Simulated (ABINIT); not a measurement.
A run of ABINIT 10.8.3 (patched build) is set up as follows.

The input run.abi:

```
# Pseudopotentials
pp_dirpath "./"
pseudos "Ba.upf, O.upf"

# Structure
acell 7.3493098652 7.3493098652 7.3493098652
rprim
     0.0000000000     0.7071067812     0.7071067812
     0.7071067812     0.0000000000     0.7071067812
     0.7071067812     0.7071067812     0.0000000000
ntypat 2
znucl 56 8
natom 2
typat 1 2
xred
     0.0000000000     0.0000000000     0.0000000000
     0.5000000000     0.5000000000     0.5000000000

# Plane-wave basis
ecut 35.0

# k points
kptopt 1
ngkpt 6 6 6
nshiftk 1
shiftk 0.0 0.0 0.0

# Exchange and correlation
ixc 11

# Bands and occupations
nband 10
occopt 1

# SCF cycle
nstep 100
tolvrs 1.0e-10
diemac 6.0

# Output
iomode 3
prtwf 0
prtden 0
prteig 0
prtebands 0
prtvol 2
```

Potentials or basis: PseudoDojo NC SR PBE v0.4.1 standard.

Launch:

```sh
$ mpirun --bind-to none -np 8 abinit run.abi > log 2>&1
```

Task: What does it give for the band gap on the k mesh?

Result: 1.94 eV, direct.

Caveat: this release of the barium file is off; spin-orbit coupling is left out, which moves the levels of the heavy elements. A k mesh can miss the band edges.

Time and hardware: a run of the PBE single point behind this (2 atoms in its input) took 3.5 s of wall time on 8 MPI ranks of Arm Neoverse V2. The host was shared with other jobs, which can slow a run.
